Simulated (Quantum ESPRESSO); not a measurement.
# SnTe (Fm-3m) in Quantum ESPRESSO: notebook

One crystal, SnTe, is run at these levels: PBE, GauPBE; tasks: single point.

Program: Quantum ESPRESSO 7.5. These are calculated values, not measurements. Logs are shortened: lines on timing, memory, paths and dates and some standing lists are left out, and cuts for length are marked.

**What was measured.**

A printed reference work, textbook reports, for a bulk crystal of SnTe at 300 K: band gap 0.18 eV (direct).

The results are compared with them further down.

### Step 1. The crystal as given

It takes space group Fm-3m (No. 225, cubic). The conventional cell has a = 6.302 Å, b = 6.302 Å, c = 6.302 Å, α = 90.00°, β = 90.00°, γ = 90.00°. Around Te (site symmetry m-3m) lie 6 Sn at 3.15 Å. Sn (site symmetry m-3m) has 6 Te at 3.15 Å as nearest neighbours.

### Step 2. Single point, PBE

Contents of pw.in:

```
&CONTROL
  calculation = 'scf'
  prefix = 'pwscf'
  outdir = './tmp'
  pseudo_dir = './pseudo'
  tprnfor = .true.
  tstress = .true.
  disk_io = 'nowf'
/
&SYSTEM
  ibrav = 0
  nat = 2
  ntyp = 2
  ecutwfc = 70
  nbnd = 22
  occupations = 'smearing'
  smearing = 'fd'
  degauss = 0.00367493
/
&ELECTRONS
  conv_thr = 4d-10
  electron_maxstep = 120
  mixing_beta = 0.5
/
ATOMIC_SPECIES
Te   127.6000 Te_ONCV_PBE-1.2.upf
Sn   118.7100 Sn_ONCV_PBE-1.2.upf
CELL_PARAMETERS angstrom
   0.0000000000    3.1508500000    3.1508500000
   3.1508500000    0.0000000000    3.1508500000
   3.1508500000    3.1508500000    0.0000000000
ATOMIC_POSITIONS crystal
Te     0.5000000000    0.5000000000    0.5000000000
Sn     0.0000000000    0.0000000000    0.0000000000
K_POINTS automatic
6 6 6 0 0 0
```

Potentials or basis: SG15 PBE 1.2.

Launch:

```
OMP_NUM_THREADS=1 mpirun -n 2 pw.x -nk 2 -in pw.in > pw.out
```

pw.out:

```text
This program is part of the open-source Quantum ESPRESSO suite
     for quantum simulation of materials; please cite
         "P. Giannozzi et al., J. Phys.:Condens. Matter 21 395502 (2009);
         "P. Giannozzi et al., J. Phys.:Condens. Matter 29 465901 (2017);
         "P. Giannozzi et al., J. Chem. Phys. 152 154105 (2020);
     in publications or presentations arising from this work. More details at

     Message from routine setup:
     using ibrav=0 with symmetry is DISCOURAGED, use correct ibrav instead

     K-points division:     npool     =       2
     Subspace diagonalization in iterative solution of the eigenvalue problem:
     a serial algorithm will be used

     G-vector sticks info
     --------------------
     sticks:   dense  smooth     PW     G-vecs:    dense   smooth      PW
     Sum        1369    1369    397                33487    33487    5209

     Using Slab Decomposition

     bravais-lattice index     =            0
     lattice parameter (alat)  =       8.4206  a.u.
     unit-cell volume          =     422.1918 (a.u.)^3
     number of atoms/cell      =            2
     number of atomic types    =            2
     number of electrons       =        30.00
     number of Kohn-Sham states=           22
     kinetic-energy cutoff     =      70.0000  Ry
     charge density cutoff     =     280.0000  Ry
     scf convergence threshold =      4.0E-10
     mixing beta               =       0.5000
     number of iterations used =            8  plain     mixing
     Exchange-correlation= PBE
                           (   1   4   3   4   0   0   0)

     celldm(1)=   8.420572  celldm(2)=   0.000000  celldm(3)=   0.000000
     celldm(4)=   0.000000  celldm(5)=   0.000000  celldm(6)=   0.000000

     crystal axes: (cart. coord. in units of alat)
               a(1) = (   0.000000   0.707107   0.707107 )
               a(2) = (   0.707107   0.000000   0.707107 )
               a(3) = (   0.707107   0.707107   0.000000 )

     reciprocal axes: (cart. coord. in units 2 pi/alat)
               b(1) = ( -0.707107  0.707107  0.707107 )
               b(2) = (  0.707107 -0.707107  0.707107 )
               b(3) = (  0.707107  0.707107 -0.707107 )

     PseudoPot. # 1 for Te read from file:
     Te_ONCV_PBE-1.2.upf
     Pseudo is Norm-conserving, Zval = 16.0
     Generated using ONCVPSP code by D. R. Hamann
     Using radial grid of  602 points,  6 beta functions with:
                l(1) =   0
                l(2) =   0
                l(3) =   1
                l(4) =   1
                l(5) =   2
                l(6) =   2

     PseudoPot. # 2 for Sn read from file:
     Sn_ONCV_PBE-1.2.upf
     Pseudo is Norm-conserving, Zval = 14.0
     Generated using ONCVPSP code by D. R. Hamann
     Using radial grid of  602 points,  6 beta functions with:
                l(1) =   0
                l(2) =   0
                l(3) =   1
                l(4) =   1
                l(5) =   2
                l(6) =   2

     atomic species   valence    mass     pseudopotential
     Te               16.00   127.60000     Te( 1.00)
     Sn               14.00   118.71000     Sn( 1.00)

     48 Sym. Ops., with inversion, found

   Cartesian axes

     site n.     atom                  positions (alat units)
         1        Te     tau(   1) = (   0.7071068   0.7071068   0.7071068  )
         2        Sn     tau(   2) = (   0.0000000   0.0000000   0.0000000  )

     number of k points=    16  Fermi-Dirac smearing, width (Ry)=  0.0037
                       cart. coord. in units 2pi/alat
        k(    1) = (   0.0000000   0.0000000   0.0000000), wk =   0.0092593
        k(    2) = (   0.1178511   0.1178511  -0.1178511), wk =   0.0740741
        k(    3) = (   0.2357023   0.2357023  -0.2357023), wk =   0.0740741
        k(    4) = (  -0.3535534  -0.3535534   0.3535534), wk =   0.0370370
        k(    5) = (   0.2357023   0.0000000  -0.0000000), wk =   0.0555556
        k(    6) = (   0.3535534   0.1178511  -0.1178511), wk =   0.2222222
        k(    7) = (  -0.2357023  -0.4714045   0.4714045), wk =   0.2222222
        k(    8) = (  -0.1178511  -0.3535534   0.3535534), wk =   0.2222222
        k(    9) = (   0.0000000  -0.2357023   0.2357023), wk =   0.1111111
        k(   10) = (   0.4714045   0.0000000  -0.0000000), wk =   0.0555556
        k(   11) = (  -0.1178511  -0.5892557   0.5892557), wk =   0.2222222
        k(   12) = (  -0.0000000  -0.4714045   0.4714045), wk =   0.1111111
        k(   13) = (  -0.7071068   0.0000000   0.0000000), wk =   0.0277778
        k(   14) = (  -0.2357023  -0.4714045   0.7071068), wk =   0.2222222
        k(   15) = (  -0.1178511  -0.3535534   0.5892557), wk =   0.2222222
        k(   16) = (  -0.7071068   0.2357023   0.0000000), wk =   0.1111111

     Dense  grid:    33487 G-vectors     FFT dimensions: (  45,  45,  45)

     Initial potential from superposition of free atoms

     starting charge      29.8745, renormalised to      30.0000
     Starting wfcs are random

     Self-consistent Calculation

     iteration #  1     ecut=    70.00 Ry     beta= 0.50
     Davidson diagonalization with overlap
     ethr =  1.00E-02,  avg # of iterations =  8.8

     Threshold (ethr) on eigenvalues was too large:
     Diagonalizing with lowered threshold

     Davidson diagonalization with overlap
     ethr =  8.49E-05,  avg # of iterations =  6.4

     total energy              =    -295.46689772 Ry
     estimated scf accuracy    <       0.01707208 Ry

     iteration #  2     ecut=    70.00 Ry     beta= 0.50
     Davidson diagonalization with overlap
     ethr =  5.69E-05,  avg # of iterations =  2.4

     total energy              =    -295.46973313 Ry
     estimated scf accuracy    <       0.00151526 Ry

     iteration #  3     ecut=    70.00 Ry     beta= 0.50
     Davidson diagonalization with overlap
     ethr =  5.05E-06,  avg # of iterations =  3.1

     total energy              =    -295.46996280 Ry
     estimated scf accuracy    <       0.00028579 Ry

     iteration #  4     ecut=    70.00 Ry     beta= 0.50
     Davidson diagonalization with overlap
     ethr =  9.53E-07,  avg # of iterations =  1.6

     total energy              =    -295.46998525 Ry
     estimated scf accuracy    <       0.00002392 Ry

     iteration #  5     ecut=    70.00 Ry     beta= 0.50
     Davidson diagonalization with overlap
     ethr =  7.97E-08,  avg # of iterations =  2.0

     total energy              =    -295.46998693 Ry
     estimated scf accuracy    <       0.00000041 Ry

     iteration #  6     ecut=    70.00 Ry     beta= 0.50
     Davidson diagonalization with overlap
     ethr =  1.36E-09,  avg # of iterations =  2.1

     total energy              =    -295.46998702 Ry
     estimated scf accuracy    <       0.00000004 Ry

     iteration #  7     ecut=    70.00 Ry     beta= 0.50
     Davidson diagonalization with overlap
     ethr =  1.33E-10,  avg # of iterations =  2.1

     total energy              =    -295.46998703 Ry
     estimated scf accuracy    <          1.6E-09 Ry

     iteration #  8     ecut=    70.00 Ry     beta= 0.50
     Davidson diagonalization with overlap
     ethr =  5.45E-12,  avg # of iterations =  2.1

     End of self-consistent calculation

          k = 0.0000 0.0000 0.0000 (  4279 PWs)   bands (ev):

   -26.0459 -26.0459 -26.0417 -26.0417 -26.0417 -10.8746 -10.8746 -10.8702
   -10.8702 -10.8702  -1.7475   6.3739   8.9226   8.9226   8.9226  14.4406
    14.4406  14.4406  15.8361  15.8361  15.8361  18.0002

          k = 0.1179 0.1179-0.1179 (  4179 PWs)   bands (ev):

   -26.0458 -26.0458 -26.0416 -26.0415 -26.0415 -10.8759 -10.8759 -10.8698
   -10.8687 -10.8687  -1.5164   5.2556   8.9636   8.9636   9.6659  13.3745
    13.3745  13.4297  15.8560  16.4087  16.4087  19.5864

          k = 0.2357 0.2357-0.2357 (  4206 PWs)   bands (ev):

   -26.0457 -26.0457 -26.0414 -26.0412 -26.0412 -10.8791 -10.8791 -10.8691
   -10.8651 -10.8651  -0.9151   3.5785   9.1149   9.1149  10.4594  12.0152
    12.0152  12.0820  16.9826  17.9733  17.9733  21.7974

          k =-0.3536-0.3536 0.3536 (  4164 PWs)   bands (ev):

   -26.0457 -26.0457 -26.0413 -26.0410 -26.0410 -10.8807 -10.8807 -10.8688
   -10.8633 -10.8633  -0.4685   2.7244   9.2514   9.2514  11.0732  11.1737
    11.4281  11.4281  18.8806  19.9202  20.0989  20.0989

          k = 0.2357 0.0000-0.0000 (  4164 PWs)   bands (ev):

   -26.0459 -26.0458 -26.0418 -26.0414 -26.0414 -10.8788 -10.8734 -10.8711
   -10.8677 -10.8677  -1.4409   5.2664   8.4245   8.4245  10.2927  11.9959
    14.6128  14.6128  14.6962  17.3004  17.3004  18.3109

          k = 0.3536 0.1179-0.1179 (  4169 PWs)   bands (ev):

   -26.0459 -26.0456 -26.0417 -26.0411 -26.0411 -10.8824 -10.8747 -10.8707
   -10.8654 -10.8644  -0.9637   4.1415   8.2183   8.3145   9.3547  12.6560
    13.8729  13.9758  14.9815  18.5867  18.8430  20.2603

          k =-0.2357-0.4714 0.4714 (  4180 PWs)   bands (ev):

   -26.0458 -26.0456 -26.0414 -26.0410 -26.0409 -10.8834 -10.8778 -10.8685
   -10.8643 -10.8626  -0.4097   3.0594   7.7992   8.4721   9.3475  12.6704
    12.6759  13.8582  16.5594  19.4732  20.1750  20.6648

          k =-0.1179-0.3536 0.3536 (  4190 PWs)   bands (ev):

   -26.0458 -26.0457 -26.0413 -26.0411 -26.0410 -10.8807 -10.8795 -10.8678
   -10.8644 -10.8644  -0.5578   3.2600   7.4434   9.0975  10.1642  11.8417
    11.9704  14.4783  17.1195  17.8993  19.2841  21.0626

          k = 0.0000-0.2357 0.2357 (  4181 PWs)   bands (ev):

   -26.0458 -26.0458 -26.0415 -26.0414 -26.0412 -10.8785 -10.8769 -10.8693
   -10.8675 -10.8658  -1.1585   4.3653   7.8729   9.4310  10.6776  11.8228
    11.9672  14.6050  16.1104  16.5821  18.5900  18.9930

          k = 0.4714 0.0000-0.0000 (  4160 PWs)   bands (ev):

   -26.0461 -26.0455 -26.0420 -26.0408 -26.0408 -10.8879 -10.8730 -10.8711
   -10.8624 -10.8624  -0.6743   4.3978   7.4309   7.6440   7.6440  13.6153
    14.8952  15.4115  15.4115  19.2700  20.1527  20.4761

          k =-0.1179-0.5893 0.5893 (  4170 PWs)   bands (ev):

   -26.0461 -26.0454 -26.0418 -26.0407 -26.0406 -10.8894 -10.8724 -10.8720
   -10.8615 -10.8608  -0.2611   3.9052   6.2153   7.6250   7.9702  13.9721
    14.7526  15.0964  16.3076  20.2219  20.7880  21.3783

          k =-0.0000-0.4714 0.4714 (  4157 PWs)   bands (ev):

   -26.0460 -26.0455 -26.0414 -26.0409 -26.0408 -10.8856 -10.8762 -10.8681
   -10.8640 -10.8621  -0.1869   3.3676   6.1779   8.1775   8.8747  13.2631
    13.5839  16.1451  16.2850  18.4238  18.8320  21.2054

          k =-0.7071 0.0000 0.0000 (  4184 PWs)   bands (ev):

   -26.0463 -26.0454 -26.0420 -26.0405 -26.0405 -10.8928 -10.8740 -10.8700
   -10.8596 -10.8596  -0.1683   4.5899   5.4832   7.3201   7.3201  13.2426
    16.0075  16.0075  17.4488  20.2081  21.8191  22.1912

          k =-0.2357-0.4714 0.7071 (  4182 PWs)   bands (ev):

   -26.0459 -26.0455 -26.0416 -26.0410 -26.0408 -10.8851 -10.8753 -10.8699
   -10.8638 -10.8625  -0.4912   3.6640   7.0455   7.5999   9.5167  12.4912
    14.3275  14.7450  16.0056  19.3599  19.5599  20.2388

          k =-0.1179-0.3536 0.5893 (  4174 PWs)   bands (ev):

   -26.0460 -26.0455 -26.0413 -26.0412 -26.0406 -10.8854 -10.8765 -10.8671
   -10.8661 -10.8610  -0.1865   3.3499   6.7221   6.9626  10.1660  11.7292
    15.0416  15.4873  16.8131  17.0356  21.1525  21.1978

          k =-0.7071 0.2357 0.0000 (  4176 PWs)   bands (ev):

   -26.0461 -26.0454 -26.0416 -26.0409 -26.0405 -10.8889 -10.8736 -10.8705
   -10.8633 -10.8596  -0.1028   3.8667   5.8320   6.7099   9.1707  13.1781
    14.5271  16.4765  16.6697  18.4187  21.3103  22.5737

     the Fermi energy is    11.1229 ev

!    total energy              =    -295.46998703 Ry
     estimated scf accuracy    <          3.1E-11 Ry
     smearing contrib. (-TS)   =      -0.00016315 Ry
     internal energy E=F+TS    =    -295.46982388 Ry

     The total energy is F=E-TS. E is the sum of the following terms:
     one-electron contribution =    -114.64053409 Ry
     hartree contribution      =      67.42120281 Ry
     xc contribution           =     -33.23090496 Ry
     ewald contribution        =    -215.01958765 Ry

     convergence has been achieved in   8 iterations

     Forces acting on atoms (cartesian axes, Ry/au):

     atom    1 type  1   force =     0.00000000    0.00000000   -0.00000000
     atom    2 type  2   force =     0.00000000    0.00000000   -0.00000000

     Total force =     0.000000     Total SCF correction =     0.000000

     Computing stress (Cartesian axis) and pressure

          total   stress  (Ry/bohr**3)                   (kbar)     P=       23.47
   0.00015955  -0.00000000  -0.00000000           23.47       -0.00       -0.00
  -0.00000000   0.00015955   0.00000000           -0.00       23.47        0.00
  -0.00000000   0.00000000   0.00015955           -0.00        0.00       23.47

=------------------------------------------------------------------------------=
   JOB DONE.
=------------------------------------------------------------------------------=
```

Wall time 13 s (2 MPI ranks of Arm Neoverse V2, shared host); peak memory 0.16 GiB.

Results:

| Quantity | Value |
| --- | --- |
| Free energy | -4020.0740 eV |
| Pressure | 2.3 GPa |
| Band gap on the k mesh | 0.10 eV, direct |

Levels at points of the mesh, in eV from the valence-band top:
```
             k point  band 12  band 13  band 14  band 15  band 16  band 17  band 18  band 19
  (0.00, 0.00, 0.00)    -4.70    -2.15    -2.15    -2.15     3.37     3.37     3.37     4.76
 (0.00, 0.00, -0.50)    -8.35    -1.82    -1.82     0.00     0.10     0.35     0.35     7.81
(0.00, -0.50, -0.50)    -6.48    -5.59    -3.75    -3.75     2.17     4.93     4.93     6.38
```

Caveat: spin-orbit coupling is left out, which moves the levels of the heavy elements.

### Step 3. Single point, PBE

pw.in is that of step 2.

Potentials or basis: SG15 PBE 1.2.

Launch:

```
OMP_NUM_THREADS=1 mpirun -n 2 pw.x -nk 2 -in pw.in > pw.out
```

Wall time 12 s (2 MPI ranks of Arm Neoverse V2, shared host); peak memory 0.16 GiB.

The run converged. Its results:

```yaml
Free_energy: -4020.0740 eV
Pressure: 2.3 GPa
Band_gap_on_the_k_mesh: 0.10 eV, direct
```

Levels at points of the mesh, in eV from the valence-band top:
```csv
k point,band 11,band 12,band 13,band 14,band 15,band 16,band 17,band 18,band 19,band 20
"(0.00, 0.00, 0.00)",-12.82,-4.70,-2.15,-2.15,-2.15,3.37,3.37,3.37,4.76,4.76
"(0.00, 0.00, -0.50)",-11.54,-8.35,-1.82,-1.82,0.00,0.10,0.35,0.35,7.81,8.85
"(0.00, -0.50, -0.50)",-11.24,-6.48,-5.59,-3.75,-3.75,2.17,4.93,4.93,6.38,9.13
```

Caveat: spin-orbit coupling is left out, which moves the levels of the heavy elements.

[end of part 1 of 2]
